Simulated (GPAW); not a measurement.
## MgCdS2: relaxation of cell and atoms with PBEsol

The system is MgCdS2.

```
Cd S Mg
1.0
     3.80768    0.00000    0.00000
     0.00000    3.80768    0.00000
     0.00000    0.00000    5.38570
Cd S Mg
1 2 1
Cartesian
  0.0000 0.0000 0.0000
  1.9038 1.9038 0.0000
  0.0000 0.0000 2.6929
  1.9038 1.9038 2.6929
```

The cell comes from a database or a generator and needn't be the stable form of this composition.

| Property | Result |
| --- | --- |
| Program | GPAW 26.7.0 |
| Task | relaxation of cell and atoms |
| Functional | PBEsol |
| Potentials or basis | PAW data sets generated in the run's folder for this functional |
| Cutoff | 800 eV |
| Basis | pw |
| k mesh | 5 × 5 × 4 |
| Occupations | fermi-dirac, width 0.05 eV |
| Spin | no spin polarisation |
| Target pressure | 20 GPa |
| Maxiter | 150 |
| Optimizer | BFGS |
| Fmax | 0.02 eV/Å |
| Max steps | 60 |
| Target pressure | 20 GPa |
| Convergence | density=1e-05 forces=0.0001 |

- Relaxed volume: 15.81 Å³/atom
- Relaxed cell: a = 3.550 Å, b = 3.550 Å, c = 5.019 Å, α = 90.00°, β = 90.00°, γ = 90.00°
- Space group after relaxing (to 0.05 Å): P4/mmm (No. 123)
- Energy change on relaxing (the enthalpy is what falls): +146.3 meV/atom
- Ionic steps: 5
- Pressure after relaxing: 20.0 GPa
- Band gap on the k mesh: 0.76 eV, indirect (least direct gap 1.94 eV)

Stress tensor (GPa, compression positive):
```
20.01  0.00  0.00
 0.00 20.01  0.00
 0.00  0.00 19.91
```

The path:
| step | energy change (eV) | largest force (eV/Å) | pressure (GPa) | volume (Å³) |
| --- | --- | --- | --- | --- |
| 1 | 0.0000 | 0.0000 | -3.24 | 78.08 |
| 2 | -0.0312 | 0.0000 | -1.04 | 75.75 |
| 3 | 0.3676 | 0.0000 | 15.21 | 65.24 |
| 4 | 0.6302 | 0.0000 | 20.89 | 62.90 |
| 5 | 0.5854 | 0.0000 | 19.97 | 63.25 |

Final structure:
```xyz
4
Lattice="3.5500 0.0000 0.0000 0.0000 3.5500 0.0000 0.0000 0.0000 5.0189" Properties=species:S:1:pos:R:3 pbc="T T T"
Cd    0.0000    0.0000    0.0000
S     1.7750    1.7750    0.0000
S     0.0000    0.0000    2.5095
Mg    1.7750    1.7750    2.5095
```

Levels at points of the mesh, in eV from the valence-band top:
| k point | band 14 | band 15 | band 16 | band 17 | band 18 | band 19 | band 20 | band 21 |
| --- | --- | --- | --- | --- | --- | --- | --- | --- |
| (0.00, 0.00, 0.00) | -3.18 | -1.20 | -1.18 | -1.18 | 0.76 | 3.12 | 3.83 | 7.82 |
| (0.00, 0.00, 0.50) | -2.51 | -2.51 | -1.89 | -1.89 | 3.74 | 4.15 | 4.20 | 6.57 |

Wall time 3.2 min on 1 thread of Intel(R) Xeon(R) Platinum 8259CL CPU @ 2.50GHz (Skylake/Cascade Lake), with other jobs on the host, peak memory 0.26 GiB.

Caveat: the real-space grid changes only in steps as the cell moves; the volume moved by over 15 % at a fixed basis, so the end points are rough; an odd mesh through Γ misses points on the zone boundary, where band edges often lie. As with any semilocal functional, this PBEsol gap is likely too small.
